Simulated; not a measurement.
**How the vibrations of YTe change with volume**

Method: DFT LDA, scalar-relativistic, plane waves, PAW. Settings: 420 eV plane-wave cutoff, Γ-centred 12×12×12 mesh, Fermi-Dirac smearing of 0.15 eV. No spin polarisation. Phonons by linear response, acoustic sum rule imposed.

Relaxed structure:
```cif
data_structure
_symmetry_space_group_name_H-M 'Fm-3m'
_symmetry_Int_Tables_number 225
_cell_length_a 6.0320
_cell_length_b 6.0320
_cell_length_c 6.0320
_cell_angle_alpha 90.000
_cell_angle_beta 90.000
_cell_angle_gamma 90.000
_cell_volume 219.48
loop_
_atom_site_label
_atom_site_type_symbol
_atom_site_symmetry_multiplicity
_atom_site_Wyckoff_symbol
_atom_site_fract_x
_atom_site_fract_y
_atom_site_fract_z
_atom_site_occupancy
Y1 Y 4 a 0.00000 0.00000 0.00000 1
Te1 Te 4 b 0.50000 0.00000 0.00000 1
```

In a metal, frequencies depend on the k mesh and the smearing, soft modes most.

Cells at 0.98 and 1.02 times the equilibrium volume were relaxed in shape and atoms as far as symmetry leaves them free; γ = −d ln ν / d ln V, modes matched by rank.

**Question.** Give the optical frequencies at Γ (cm⁻¹) at the three volumes and the mode Grüneisen parameters.

**Answer.**
| 0.98 V | V | 1.02 V | γ | degeneracy |
| --- | --- | --- | --- | --- |
| 188 | 181 | 174 | 2.00 | 3 |

**Question.** What pressures hold the two strained cells, and what bulk modulus follows?

**Answer.** 1.53 GPa at 0.98 V and -1.38 GPa at 1.02 V, so B = −dP/d ln V ≈ 73 GPa.

Wall time of the runs, where recorded: LDA single point (2 runs, 2 atoms), 3.2 to 3.5 s each; LDA cell relaxation (2 atoms), 14 s; LDA phonon run (3 runs), 36 to 42 s each. They ran on one thread of Arm Neoverse V2. Launch command: `dft run input.yaml --threads 1 --pin off --max-ram 3072MiB --backend cpu --events-out ev --progress --plain --runs-dir out`. The times give a sense of scale, and aren't a controlled comparison. The hosts were shared, and the program was a development build.
